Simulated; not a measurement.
ZrO2: Nb on a Zr site

Level of theory: PBE, collinear spin where a state has unpaired electrons to hold, scalar-relativistic; plane waves to 420 eV (PAW set soft_2), k-mesh 2×2×2 shifted by half a step.

The relaxed host crystal (Kohn–Sham gap 3.65 eV over the whole zone):

```cif
data_structure
_symmetry_space_group_name_H-M 'P 1'
_symmetry_Int_Tables_number 1
_cell_length_a 5.1896
_cell_length_b 5.2421
_cell_length_c 5.3782
_cell_angle_alpha 90.000
_cell_angle_beta 99.680
_cell_angle_gamma 90.000
_cell_volume 144.23
loop_
_atom_site_label
_atom_site_type_symbol
_atom_site_fract_x
_atom_site_fract_y
_atom_site_fract_z
_atom_site_occupancy
Zr1 Zr 0.72423 0.95621 0.78997 1
Zr2 Zr 0.72423 0.54379 0.28997 1
Zr3 Zr 0.27577 0.45621 0.71003 1
Zr4 Zr 0.27577 0.04379 0.21003 1
O1 O 0.06498 0.17365 0.85000 1
O2 O 0.06498 0.32635 0.35000 1
O3 O 0.54902 0.25675 0.02447 1
O4 O 0.45098 0.75675 0.47553 1
O5 O 0.54902 0.24325 0.52447 1
O6 O 0.45098 0.74325 0.97553 1
O7 O 0.93502 0.67365 0.65000 1
O8 O 0.93502 0.82635 0.15000 1
```

Supercell of 24 atoms, rows of the matrix [[-1,0,-1],[1,1,0],[1,-1,0]] times the cell vectors; Nb on a Zr site at (0.724, 0.956, 0.790) in fractions of the cell above. Atoms are relaxed at the host's cell; charged cells sit in a uniform background. The cell loses 1 of its 8 Zr, so this is a heavily doped crystal.

The defect was relaxed in the charges +1, 0. Distances from the Nb atom (Å), by shell of the perfect crystal:

| shell | perfect crystal | state A | state B |
| --- | --- | --- | --- |
| 2 O | 2.07 (2.06 to 2.08) | 2.03 (2.00 to 2.06) | 1.95 (1.91 to 1.98) |
| 3 O | 2.17 | 2.13 (2.08 to 2.17) | 2.08 (2.07 to 2.09) |
| 2 O | 2.28 (2.27 to 2.30) | 2.28 (2.25 to 2.31) | 2.29 (2.23 to 2.34) |

| state | moment of the cell (μB) | moment on Nb (μB) | gap of the cell on the mesh (eV) | carriers |
| --- | --- | --- | --- | --- |
| A | 1.00 | 0.40 | 0.23 | none in the bands |
| B | 0.00 | 0.00 | 3.17 | none in the bands |

On this mesh the host's own supercell has a gap of 3.85 eV.

Question: Which state has which charge?

Answer: A has charge 0; B has charge +1.

Question: Where are the charge-transition levels, and which charge is stable?

Answer: Charge-transition levels, with point-charge and potential-alignment terms: (+1/0) lies 3.00 eV above the valence band top. Lowest charge for a Fermi level at the valence band top: +1, at mid gap: +1, at the conduction band bottom: 0 (among the charges +1, 0). With the Fermi level at the valence band top the state +1 costs 0.22 eV, and 2.04 eV with the Fermi level at mid gap, which lies 1.82 eV above the valence band top; atoms are taken from and to the elements' standard states.

Formation energy of the neutral defect: 3.22 eV, taking atoms from and to the elements' standard states (no corrections for gases), so it belongs to those chemical potentials alone.

Relaxed cell at charge 0:

```
ZrO2 Nb_Zr charge 0
1.0
    -4.2974    0.0000   -5.2918
     5.1896    5.2421   -0.0120
     5.1896   -5.2421   -0.0120
Nb Zr O
1 7 16
Direct
  0.2078 0.4423 0.4924
  0.2103 0.9449 0.9892
  0.7097 0.4895 0.9453
  0.7105 0.9873 0.4455
  0.2909 0.0093 0.5540
  0.2878 0.5093 0.0598
  0.7907 0.0561 0.0127
  0.7897 0.5541 0.5112
  0.1512 0.6915 0.5140
  0.1465 0.1928 0.0156
  0.6521 0.0248 0.6945
  0.6452 0.5188 0.1944
  0.9755 0.3913 0.1364
  0.9755 0.8867 0.6309
  0.5220 0.3672 0.6088
  0.5240 0.8638 0.1098
  0.4749 0.1332 0.8906
  0.4736 0.6379 0.3965
  0.0250 0.1119 0.3661
  0.0229 0.6075 0.8656
  0.3481 0.4780 0.8012
  0.3560 0.9869 0.3060
  0.8520 0.8063 0.9827
  0.8581 0.3087 0.4766
```

Caveats: semilocal functionals make gaps too small, which shifts levels too; small supercell, so energies and levels can be off by tenths of an eV; only one start was made, so other minima are possible.

Time and hardware: 6 of the runs behind this took 1.6 s to 2.1 min of wall time each (median 30 s), on 8 threads of Arm Neoverse V1. For example: PBE single point (24 atoms), 1.6 s; PBE cell relaxation (12 atoms), 28 s; PBE relaxation (2 runs, 24 atoms), 32 to 49 s each; PBE phonon run, 2.1 min. Launch command: `dft run input.yaml --threads 8 --pin off --max-ram 16384MiB --backend cpu --events-out ev --progress --plain --runs-dir out`. Each time covers all that its run computed. The machines were shared, and the program was a development build.
